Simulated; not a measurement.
A (010) slab of TiAl2 (Cmmm (No. 65)), 4 planes, outer planes Al (top) and Al (bottom), with 8 atoms (Ti2Al6) in a surface cell of A = 15.764 Å², as cut from the bulk:

```xyz
8
Lattice="3.9333 0.0000 0.0000 0.0000 4.0077 0.0000 0.0000 0.0000 21.0747" Properties=species:S:1:pos:R:3 pbc="T T T"
Al    1.9666    0.0000    7.5000
Al    0.0000    2.0039    7.5000
Ti    0.0000    0.0000    9.3956
Al    1.9666    2.0039    9.6007
Al    0.0000    2.0039   11.4740
Ti    1.9666    0.0000   11.6792
Al    0.0000    0.0000   13.5747
Al    1.9666    2.0039   13.5747
```

Method: DFT PBE, scalar-relativistic, plane waves, PAW. Settings: cutoff 420 eV, Γ-centred mesh 9×9×1 on the computed 8-atom cell, Gaussian smearing of 0.10 eV; no spin polarisation. The cell repeats along c with a dipole correction in the vacuum.

The relaxed slab holds 2 formula units of TiAl2 and 2 further Al. Against those formula units in the bulk and the further Al in its standard state it lies 2.503 eV higher. The formation energy of TiAl2 from the standard states is -1.280 eV a formula unit (uncorrected, no zero-point or thermal terms).

(1) Over what range can the chemical potential of Al vary, and what is the surface energy at both ends?

(2) How does its energy depend on growth conditions?

## Answers

(1) In contact with the bulk, 2μ(Al) + μ(Ti) is fixed. With Δμ counted from the standard states, Δμ(Al) ≤ 0 keeps elemental Al from forming, and Δμ(Ti) ≤ 0 requires Δμ(Al) ≥ ΔH/2 = -0.640 eV. Other compounds of Al and Ti can narrow this range. Then γ, the mean of both faces, = [2.503 eV − 2.00·Δμ(Al)]/(2A). At the Al-rich end (Δμ = 0): 2.503/(2 × 15.764) × 16.02 = 1.27 J/m². At the Al-poor end: (2.503 + 1.280)/(2 × 15.764) × 16.02 = 1.92 J/m².

(2) It carries an excess of Al, so its energy falls by 1.02 J/m² for each eV that μ(Al) rises: Al-rich conditions lower it; whether it appears depends on the other terminations.

Timing: 6 of the runs behind this took 1.9 s to 4.3 min of wall time each (median 53 s), on 1 to 4 threads of Intel Xeon at 2.5 GHz (Skylake/Cascade Lake) or Intel Xeon at 2.7 GHz (where recorded). For example: PBE single point (2 runs, 6 to 8 atoms), 51 to 55 s each on one thread; PBE relaxation (8 atoms), 3.6 min on one thread; PBE cell relaxation (6 atoms), 4.3 min on one thread. Each time covers all that its run computed. Some hosts were shared, so the times are rough. The program was a development build.
